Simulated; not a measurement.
# TaSeS under changes of volume

One of the cells (21.778 Å³/atom); the others are scaled copies at fixed shape and fractional positions:

```
Ta Se S
1.0
     3.43333    0.00000    0.00000
    -1.71666    2.97335    0.00000
     0.00000    0.00000    6.39995
Ta Se S
1 1 1
Direct
  0.00000 0.00000 0.01060
  0.66667 0.33333 0.74391
  0.33333 0.66667 0.24549
```

The cell comes from a database or a generator and needn't be the stable form of this composition.

- Program: an electronic-structure code
- Functional: r2SCAN
- Potentials or basis: built-in PAW
- Cutoff: 500 eV (not typed: the program's choice for these potentials)
- k mesh: 9 × 9 × 4
- Occupations: fermi-dirac, width 0.05 eV
- Spin: no spin polarisation

| volume (Å³/atom) | energy over the lowest point (meV/atom) | pressure (GPa) | largest force (eV/Å) |
| --- | --- | --- | --- |
| 20.471 | 17.52 | 6.1 | 0.537 |
| 20.907 | 4.98 | 3.2 | 0.192 |
| 21.342 | 0.00 | 0.5 | 0.193 |
| 21.778 | ? | ? | ? |
| 22.213 | 9.75 | -4.0 | 0.764 |
| 22.649 | 23.19 | -5.9 | 1.018 |
| 23.085 | 41.59 | -7.6 | 1.254 |

**Question.** What does the run at 21.778 Å³/atom give?

**Answer.** Energy over the lowest point 1.81 meV/atom; pressure -1.8 GPa; largest force 0.489 eV/Å.

Worked out: A Birch-Murnaghan fit of order 3 (a polynomial in V^(-2/3)) to the other rows has its minimum at 21.44 Å³/atom with B0 = V·E''(V) = 120 GPa and B' = 4.2 at fixed shape and positions, which overstates the stiffness. It gives 1.83 meV/atom at 21.778 Å³/atom, against the run's 1.81, and -dE/dV = -1.8 GPa, against -1.8.

Energies are extrapolated to zero smearing.

Caveats: the PAW data sets come from PBE, with cores solved anew for the run's functional, which leaves a small shift of forces and pressure; forces of over 1 eV/Å show positions far from the minimum, so gaps and moduli don't describe the material at rest (some runs).

Timing: 7 timed runs behind this (r2SCAN single point; inputs of 3 atoms) needed 11 to 15 s of wall time each (median 12 s), on 2 threads of Intel Xeon at 2.5 GHz (Skylake/Cascade Lake). Launch command: `dft run input.yaml --threads 2 --pin off --max-ram 5632MiB --backend cpu --events-out ev --progress --plain --runs-dir out`. The hosts were shared with other jobs. The program was a development build.
